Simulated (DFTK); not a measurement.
Runs of DFTK 0.8.2 on TiSi. It takes space group Amm2 (No. 38, orthorhombic). The conventional cell has a = 3.799 Å, b = 3.613 Å, c = 4.279 Å, α = 90.00°, β = 90.00°, γ = 90.00°. Around Ti (site symmetry mm2) lie 8 Si at 2.62 to 2.90 Å and 4 Ti at 2.80 Å. Si (site symmetry mm2) is surrounded by 8 Ti at 2.62 to 2.90 Å and 4 Si at 2.80 Å. The cell comes from a database or a generator and needn't be the stable form of this composition.

| level | gap on the mesh (eV) | largest force (eV/Å) |
| --- | --- | --- |
| HSE12 | (a) | 0.09 |
| PBE0 | 2.39 | 0.08 |
| B3LYP | (b) | 0.08 |
| HSE06 | 2.65 | 0.08 |

Alike in all rows: task single point; potentials or basis SG15 1.2 (PBE); no spin polarisation; cell as given; k mesh 1 × 2 × 2; cutoff (eV) 1225; smearing fermi-dirac 0.05 eV; the mesh is coarse, so values aren't converged.

Task: Fill in the values left out.

Result: (a) 4.03; (b) 2.06.

Caveats: all runs use coarse meshes; the potentials were made for another functional, which shifts forces and pressure; an odd mesh through Γ misses points on the zone boundary, where band edges often lie; this program's HSE differs a little from the usual definition (some runs); the program's treatment of exact exchange at zero wave vector lowers gaps by one to five hundredths of an eV on this mesh and cutoff (some runs).

Runs at the PBE level aren't shown here.

Wall time of the runs with 2 atoms in the input: HSE06 single point, 2 min; B3LYP single point, 2 min; PBE0 single point, 2 min; HSE12 single point, 2.2 min. They ran on one thread of AMD EPYC 9R45 (Zen 5). Launch command: `julia --threads=1 run.jl`. Each time covers all that its run computed. The hosts were shared, so the times are rough.
